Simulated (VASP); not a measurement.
The system is SrZrO3.

```
Sr Zr O
1.0
     4.19759    0.00000    0.00000
     0.00000    4.19759    0.00000
     0.00000    0.00000    4.19759
Sr Zr O
1 1 3
Direct
  0.50000 0.50000 0.50000
  0.00000 0.00000 0.00000
  0.00000 0.50000 0.00000
  0.00000 0.00000 0.50000
  0.50000 0.00000 0.00000
```

Measurements of this composition are mostly on another form, of space group No. 62.

| Property | Result |
| --- | --- |
| Program | VASP 6.6.1 |
| Task | relaxation of cell and atoms |
| Functional | PBEsol |
| Potentials or basis | VASP PAW PBE potentials, release 64 (Sr_sv, Zr_sv, O) |
| Cutoff | 600 eV |
| k mesh | 6 × 6 × 6 |
| Occupations | gaussian, width 0.02 eV |
| Spin | no spin polarisation |

At the start: pressure -7.0 GPa; volume 14.79 Å³/atom.

How do energy, volume and symmetry change on relaxing?

Over 6 steps the energy falls by 15.5 meV/atom and the volume is 14.11 Å³/atom (-4.6 %); space group Pm-3m (No. 221, to 0.05 Å).

Step by step:
| step | energy change (eV) | largest force (eV/Å) | pressure (GPa) | volume (Å³) |
| --- | --- | --- | --- | --- |
| 1 | 0.0000 | 0.0000 | -7.00 | 73.96 |
| 2 | 0.0087 | 0.0000 | 8.76 | 67.25 |
| 3 | -0.0776 | 0.0000 | -0.06 | 70.58 |
| 4 | -0.0776 | 0.0000 | 0.09 | 70.52 |
| 5 | -0.0776 | 0.0000 | -0.07 | 70.59 |
| 6 | -0.0776 | 0.0000 | 0.00 | 70.55 |

Final structure:
```cif
data_structure
_symmetry_space_group_name_H-M 'P 1'
_symmetry_Int_Tables_number 1
_cell_length_a 4.1321
_cell_length_b 4.1321
_cell_length_c 4.1321
_cell_angle_alpha 90.000
_cell_angle_beta 90.000
_cell_angle_gamma 90.000
_cell_volume 70.55
loop_
_atom_site_label
_atom_site_type_symbol
_atom_site_fract_x
_atom_site_fract_y
_atom_site_fract_z
_atom_site_occupancy
Sr1 Sr 0.50000 0.50000 0.50000 1
Zr1 Zr 0.00000 0.00000 0.00000 1
O1 O 0.00000 0.50000 0.00000 1
O2 O 0.00000 0.00000 0.50000 1
O3 O 0.50000 0.00000 0.00000 1
```

Caveat: the PAW data sets were made with another functional, which shifts forces and pressure a little.

Time and hardware: the PBEsol cell relaxation behind this (5 atoms in its input) took 3.4 min on one MPI rank of AMD EPYC 7R43 (Zen 3). Launch command: `mpirun -np 1 vasp_std > vasp.out`. The host was shared with other jobs, which can slow a run.
